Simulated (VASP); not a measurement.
CaF2, 3 atoms in the cell. The structure is tetragonal, space group P4/mmm (No. 123). The conventional cell has a = 3.750 Å, b = 3.750 Å, c = 3.023 Å, α = 90.00°, β = 90.00°, γ = 90.00°. Around Ca (site symmetry 4/mmm) lie 8 F at 2.41 Å. F (site symmetry mmm) has 4 Ca at 2.41 Å and 4 F at 2.65 Å as nearest neighbours. The cell comes from a database or a generator and needn't be the stable form of this composition.

| Item | Value |
| --- | --- |
| Program | VASP 6.6.1 |
| Task | relaxation of cell and atoms |
| Functional | r2SCAN |
| Potentials or basis | VASP PAW PBE potentials, release 64 (Ca_sv, F) |
| Cutoff | 600 eV |
| k mesh | 7 × 7 × 9 |
| Occupations | fermi-dirac, width 0.05 eV |
| Spin | no spin polarisation |
| Further INCAR settings | ALGO = Normal; EDIFF = 1e-07; IBRION = 2; EDIFFG = -0.005; NSW = 60; ISIF = 3 |

Potentials or basis: VASP PAW PBE potentials, release 64 (Ca_sv, F).

Command:

```bash
$ cat potpaw_PBE.64/Ca_sv/POTCAR potpaw_PBE.64/F/POTCAR > POTCAR
$ mpirun -np 1 vasp_std > vasp.out
```

Hardware: 1 thread of Intel(R) Xeon(R) 6975P-C (Granite Rapids), with other jobs on the host.

**Question.** How long does it take, and how much memory?

**Answer.** Run time: 6.8 min on 1 thread of Intel(R) Xeon(R) 6975P-C (Granite Rapids), with other jobs on the host, peak memory 0.2 GiB. Counts: scf iterations 89, k points 50, ion steps 10.
